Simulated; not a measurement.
# SnP: how much relativity matters

Aim: hold the cell of SnP and change the physics step by step: no relativity; spin-orbit coupling on, functional pbe; inner shells corrected to Dirac's equation.

Computed with an electronic-structure code (DFT, at the level named in each step, unless a step's input says otherwise).

**1. The starting structure**

It takes space group I4mm (No. 107, tetragonal). The conventional cell has a = 3.841 Å, b = 3.841 Å, c = 6.070 Å, α = 90.00°, β = 90.00°, γ = 90.00°. Sn (site symmetry 4mm) has 5 P at 2.61 to 2.75 Å as nearest neighbours. Around P (site symmetry 4mm) lie 5 Sn at 2.61 to 2.75 Å.

As a file:

```
Sn P
1.0
    -1.92034    1.92034    3.03504
     1.92034   -1.92034    3.03504
     1.92034    1.92034   -3.03504
Sn P
1 1
Cartesian
  0.0000 0.0000 0.0037
  0.0000 0.0000 3.4684
```

Structure from a Materials Project entry, not relaxed further.

Atoms are numbered in the order of the input: Sn1, P2.

**2. No relativity, r²SCAN, LAPW**

Contents of input.yaml:

```yaml
crystal:
  lattice:
    - [-1.9203422812, 1.9203422812, 3.0350411077]
    - [1.9203422812, -1.9203422812, 3.0350411077]
    - [1.9203422812, 1.9203422812, -3.0350411077]
  atoms:
    - { symbol: Sn, position: [0.0006089, 0.0006089, 0.0] }
    - { symbol: P, position: [0.5713921, 0.5713921, 0.0] }
kpoints:
  mp_grid: { grid: [12, 12, 12] }
  band_path:
    path:
      - [0.0, 0.0, 0.0]
      - [0.0, 0.0, 0.5]
      - [0.25, 0.25, 0.25]
      - [0.0, 0.5, 0.0]
      - [0.0, 0.0, 0.0]
      - [0.5, 0.5, -0.5]
      - [0.3500848037, 0.6499151963, -0.3500848037]
      - [-0.3500848037, 0.3500848037, 0.3500848037]
      - [0.0, 0.0, 0.0]
    npoints: 5
scf:
  occupations: { method: fermi_dirac, width: 0.08 }
hamiltonian:
  xc: r2scan
  pseudopotentials:
    kind: all_electron
    lapw: { basis_error: 0.0005 }
    relativity: none
output:
  forces: true
  stress: true
  eigenvalues: true
```

The program printed, cut to the lines that bear on the results:

```text
LAPW: plane waves up to 8.050 Å⁻¹, error target 5.0e-4 eV per atom; P in spheres of 1.140 Å, 13 of its electrons in bands, Dirac shells []; Sn in spheres of 1.465 Å, 22 of its electrons in bands, Dirac shells []
[...]
Pseudopotentials: kind: all_electron
Pseudopotential: Sn, LAPW, valence charge 22, Schrödinger's equation, point nucleus
Pseudopotential: P, LAPW, valence charge 13, Schrödinger's equation, point nucleus
Functional definition: r2SCAN
[...]
Crystal: 2 atoms, lattice volume = 44.769 Å³
Basis set: ecut = 246.90280964876206 eV, 371 PW (Γ), FFT grids on a1+a3, a2+a3, a3, exchange–correlation at level 3
Bands: 22, of which v1, the nominal top of the filled ones, is band 18 counted from 1 (17 counted from 0)
Symmetry: 8 space group operations
Space group: I4mm (ITA 107), of the structure as read, at distance tolerance 3.6e-5 Å
k-points: 163 of 1728 (time reversal used)
[...]
SCF iter   1: F=—  HF=-173252.843285 eV  |F-HF|=—  |Δ(HF+E_count)|=         —  Δρ=2.90e-2  dr2=6.54e-1  dr2_τ=7.60e-2  ethr=1.86e-3  ⟨swp⟩=2.0  Hψ=23704  notcnv=0
[...]
the basis was enlarged: its passes take 1.8 MiB over the memory plan, 1 of 1 planned eigensolver slots
[...]
SCF iter   9: F=-173252.789270 eV  HF=-173252.789270 eV  |F-HF|=9.72e-9  |Δ(HF+E_count)|=   9.06e-8  Δρ=1.04e-5  dr2=6.79e-8  dr2_τ=4.68e-8  ethr=1.10e-9  ⟨swp⟩=2.1  Hψ=9749  notcnv=0
[...]
NSCF: frozen V_eff on 41 k-points
SCF converged after 9 iterations
Free energy (F): -173252.789270 eV
[...]
E sigma→0 (E₀):  -173252.784140 eV
Entropy (-TS):   -0.010261 eV (-5.131 meV/atom)
Fermi energy:    12.448929 eV
[...]
--- Forces (eV/Å), atoms counted from 1 ---
  atom   1  Sn    -0.00000000     0.00000000     0.02444733
  atom   2  P      0.00000000    -0.00000000    -0.02441462
[...]
--- Stress (GPa, compression-positive) ---
       -0.143907      -0.000000       0.000000
       -0.000000      -0.143907      -0.000000
        0.000000      -0.000000      -0.043784
  P = ⅓ Tr σ = -0.1105 GPa (-1.105 kbar)
--- Band table (eV; the first three rows and the last of 163) ---
  k-point 0: bands = ["-159.7397", "-111.2128", "-109.2000", "-109.2000", "-109.1859", "-73.6306", "-73.6306", "-73.6282", "-11.6523", "-11.6438", "-11.6319", "-11.6231", "-11.6231", "-1.3762", "10.4268", "10.4268", "10.8859", "11.1510", "16.2195", "17.0205", "17.0205", "17.4842"]
[...]
```

It took 65 s on 1 thread, shared host.

Result: pressure -0.11 GPa; no gap; largest force 0.024 eV/Å.

**3. Spin-orbit coupling on, PBE, LAPW**

input.yaml, as its differences from that of step 2:

```diff
@@ -25,7 +25,4 @@
 hamiltonian:
-  xc: r2scan
-  pseudopotentials:
-    kind: all_electron
-    lapw: { basis_error: 0.0005 }
-    relativity: none
+  xc: pbe
+  pseudopotentials: { kind: all_electron, lapw: { basis_error: 0.0005 } }
 output:
@@ -34 +31,4 @@
   eigenvalues: true
+magnetization:
+  noncollinear: true
+  spin_orbit: true
```

The program printed, cut to the lines that bear on the results:

```text
LAPW: plane waves up to 8.053 Å⁻¹, error target 5.0e-4 eV per atom; Dirac's equation on spinors; P in spheres of 1.140 Å, 13 of its electrons in bands; Sn in spheres of 1.466 Å, 22 of its electrons in bands
[...]
Pseudopotentials: kind: all_electron
Pseudopotential: Sn, LAPW, valence charge 22, Dirac's equation, gaussian nucleus
Pseudopotential: P, LAPW, valence charge 13, Dirac's equation, gaussian nucleus
Functional definition: PBE
[...]
non-collinear run that drives no moment, with spin-orbit: no starting moment large enough to seed its density (crystal.atoms[].spin), no starting occupations that ask for one, no magnetisation constraint and no magnetic field, so the semilocal B_xc is pinned to zero
Crystal: 2 atoms, lattice volume = 44.769 Å³
Basis set: ecut = 247.07560753155397 eV, 371 PW (Γ), FFT grids on a1+a3, a2+a3, a3, exchange–correlation at level 2
[...]
NSCF: frozen V_eff on 41 k-points
SCF converged after 10 iterations
Magnetization: |M| = 0.0000 μB,  M = (+0.0000, +0.0000, +0.0000) μB
Absolute magnetization: 0.0000 μB (∫|m|)
  site 0: m = (+0.0000, +0.0000, +0.0000) μB, |m| = 0.0000 μB  (R = 1.47 Å)
  site 1: m = (+0.0000, +0.0000, +0.0000) μB, |m| = 0.0000 μB  (R = 1.14 Å)
Free energy (F): -177447.620630 eV
[...]
E sigma→0 (E₀):  -177447.614872 eV
Entropy (-TS):   -0.011517 eV (-5.758 meV/atom)
Fermi energy:    11.987829 eV
[...]
--- Forces (eV/Å), atoms counted from 1 ---
  atom   1  Sn     0.00000000     0.00000000     0.11655593
  atom   2  P     -0.00000000    -0.00000000    -0.11655358
[...]
--- Stress (GPa, compression-positive) ---
        1.303621      -0.000000       0.000000
       -0.000000       1.303621       0.000000
        0.000000       0.000000       1.577931
  P = ⅓ Tr σ = 1.3951 GPa (13.951 kbar)
--- Band table (eV; the first three rows and the last of 163) ---
[...]
```

Wall time 5.8 min (1 thread, shared host).

Read from it: pressure 1.40 GPa; no gap; largest force 0.117 eV/Å.

At the corners of the path (eV, zero at the Fermi level):

```csv
point,band 33,band 34,band 35,band 36,band 37,band 38,band 39
Γ,-1.45,-1.45,-1.05,-1.05,3.73,3.73,4.61
X,-4.00,-4.00,-2.85,-2.85,1.86,1.86,6.22
P,-5.08,-5.08,-0.55,-0.55,2.58,2.58,4.52
N,-0.81,-0.81,0.65,0.65,1.77,1.77,2.21
Γ,-1.45,-1.45,-1.05,-1.05,3.73,3.73,4.61
M,-3.20,-3.20,-3.06,-3.06,2.85,2.85,7.55
S,-2.24,-2.23,-0.36,-0.29,4.27,4.27,4.61
S0,-2.24,-2.23,-0.36,-0.29,4.27,4.27,4.61
Γ,-1.45,-1.45,-1.05,-1.05,3.73,3.73,4.61
```

**4. Spin-orbit coupling on, PBE, PAW**

input.yaml, as its differences from that of step 3:

```diff
@@ -26,3 +26,3 @@
   xc: pbe
-  pseudopotentials: { kind: all_electron, lapw: { basis_error: 0.0005 } }
+  pseudopotentials: { kind: paw_fr }
 output:
@@ -31,2 +31,3 @@
   eigenvalues: true
+  efg: { contact_densities: true }
 magnetization:
```

The program printed, cut to the lines that bear on the results:

```text
[...]
Pseudopotentials: kind: paw_fr
Pseudopotential: Sn, paw_fr, valence charge 14, recommended cutoff 420 eV (normal)#standard-fr
Pseudopotential: P, paw_fr, valence charge 5, recommended cutoff 420 eV (normal)#standard-fr
Functional definition: PBE
[...]
non-collinear run that drives no moment, with spin-orbit: no starting moment large enough to seed its density (crystal.atoms[].spin), no starting occupations that ask for one, no magnetisation constraint and no magnetic field, so the semilocal B_xc is pinned to zero
Crystal: 2 atoms, lattice volume = 44.769 Å³
Basis set: ecut = 420 eV, 871 PW (Γ), exchange–correlation on 60×60×60 points (8 copies of the dense FFT grid, shifted against one another)
Bands: 28, of which v1, the nominal top of the filled ones, is band 19 counted from 1 (18 counted from 0)
Symmetry: 8 space group operations + 8 with time reversal
[...]
Free energy (F): -6782.082936 eV
[...]
E sigma→0 (E₀):  -6782.077181 eV
Entropy (-TS):   -0.011510 eV (-5.755 meV/atom)
Fermi energy:    9.763134 eV
[...]
--- Forces (eV/Å), atoms counted from 1 ---
  atom   1  Sn    -0.00000000     0.00000000     0.11771963
  atom   2  P      0.00000000    -0.00000000    -0.11772686
[...]
--- Stress (GPa, compression-positive) ---
        1.305294      -0.000000       0.000000
       -0.000000       1.305294      -0.000000
        0.000000      -0.000000       1.587574
  P = ⅓ Tr σ = 1.3994 GPa (13.994 kbar)
--- PAW observables at the nuclei: V_zz in 10²¹ V/m², potentials from the cell's mean, atoms counted from 1 ---
  atom   1  Sn V_zz =    -3.203308   η = 0.0000   by run symmetry: allowed
            electrostatic potential = -8179.104787 V   contact ρ = 1239708.124731 e/Å³
  atom   2  P  V_zz =    -2.113997   η = 0.0000   by run symmetry: allowed
            electrostatic potential = -1497.141069 V   contact ρ = 16026.272307 e/Å³
--- Band table (eV; the first three rows and the last of 163) ---
[...]
```

Run time: 71 s. Hardware: 1 thread, shared host.

Read from it: pressure 1.40 GPa; no gap; largest force 0.118 eV/Å; Vzz Sn1 -3.20 (η = 0.00), P2 -2.11 (η = 0.00) (10²¹ V/m²).

**5. Inner shells corrected to Dirac's equation, r²SCAN, LAPW**

Contents of input.yaml:

```yaml
crystal:
  lattice:
    - [-1.9203422812, 1.9203422812, 3.0350411077]
    - [1.9203422812, -1.9203422812, 3.0350411077]
    - [1.9203422812, 1.9203422812, -3.0350411077]
  atoms:
    - { symbol: Sn, position: [0.0006089, 0.0006089, 0.0] }
    - { symbol: P, position: [0.5713921, 0.5713921, 0.0] }
kpoints:
  mp_grid: { grid: [12, 12, 12] }
scf:
  occupations: { method: fermi_dirac, width: 0.08 }
hamiltonian:
  xc: r2scan
  pseudopotentials:
    kind: all_electron
    lapw: { basis_error: 0.0005 }
    dirac_shells: { Sn: ["3p", "3d"] }
output:
  forces: true
  stress: true
  eigenvalues: true
```

The program printed, cut to the lines that bear on the results:

```text
LAPW: plane waves up to 8.053 Å⁻¹, error target 5.0e-4 eV per atom; small_component_spin mean_spin; P in spheres of 1.140 Å, 13 of its electrons in bands, Dirac shells []; Sn in spheres of 1.466 Å, 22 of its electrons in bands, Dirac shells [2p, 3p, 3d]
[...]
Pseudopotentials: kind: all_electron
Pseudopotential: Sn, LAPW, valence charge 22, Koelling and Harmon's equation with Dirac's for 2p 3p 3d, gaussian nucleus
Pseudopotential: P, LAPW, valence charge 13, Koelling and Harmon's equation, gaussian nucleus
Functional definition: r2SCAN
[...]
Crystal: 2 atoms, lattice volume = 44.769 Å³
Basis set: ecut = 247.06872720487627 eV, 371 PW (Γ), FFT grids on a1+a3, a2+a3, a3, exchange–correlation at level 3
Bands: 22, of which v1, the nominal top of the filled ones, is band 18 counted from 1 (17 counted from 0)
Symmetry: 8 space group operations
[...]
the basis was enlarged: its passes take 3.1 MiB over the memory plan, 1 of 1 planned eigensolver slots
[...]
SCF iter   9: F=-177473.683683 eV  HF=-177473.683683 eV  |F-HF|=9.11e-9  |Δ(HF+E_count)|=   1.02e-7  Δρ=1.08e-5  dr2=7.19e-8  dr2_τ=4.54e-8  ethr=1.13e-9  ⟨swp⟩=2.1  Hψ=9744  notcnv=0
[...]
SCF converged after 9 iterations
Free energy (F): -177473.683683 eV
[...]
E sigma→0 (E₀):  -177473.678375 eV
Entropy (-TS):   -0.010616 eV (-5.308 meV/atom)
Fermi energy:    12.009583 eV
[...]
--- Forces (eV/Å), atoms counted from 1 ---
  atom   1  Sn    -0.00000000     0.00000000     0.01672806
  atom   2  P      0.00000000    -0.00000000    -0.01669995
[...]
--- Stress (GPa, compression-positive) ---
       -0.345176      -0.000000       0.000000
       -0.000000      -0.345176      -0.000000
        0.000000      -0.000000       0.240603
  P = ⅓ Tr σ = -0.1499 GPa (-1.499 kbar)
--- Band table (eV; the first three rows and the last of 163) ---
[... band rows left out ...]
[...]
```

Wall time 62 s (1 thread, shared host).

In short: pressure -0.15 GPa; no gap; largest force 0.017 eV/Å.

**6. Comparison**

| run | pressure (GPa) | largest force (eV/Å) | Vzz Sn1 (10²¹ V/m²) | Vzz P2 (10²¹ V/m²) | SCF cycles, all passes |
| --- | --- | --- | --- | --- | --- |
| no relativity, r²SCAN, LAPW | -0.11 | 0.024 | – | – | 9 |
| spin-orbit coupling on, PBE, LAPW | 1.40 | 0.117 | – | – | 10 |
| spin-orbit coupling on, PBE, PAW | 1.40 | 0.118 | -3.20 | -2.11 | 8 |
| inner shells corrected to Dirac's equation, r²SCAN, LAPW | -0.15 | 0.017 | – | – | 9 |

**7. Outcome**

| quantity | value |
| --- | --- |
| pressure, no relativity, r²SCAN, LAPW | -0.11 GPa |
| pressure, spin-orbit coupling on, PBE, LAPW | 1.40 GPa |
| pressure, inner shells corrected to Dirac's equation, r²SCAN, LAPW | -0.15 GPa |

The spin-orbit runs use PBE, the others r²SCAN, so they don't compare across. Going from no relativity to the scalar-relativistic run with inner shells corrected to Dirac's equation moves the pressure by -0.04 GPa; the heaviest element has Z = 50. With spin-orbit coupling, PAW lies less than 0.01 GPa from LAPW in pressure.
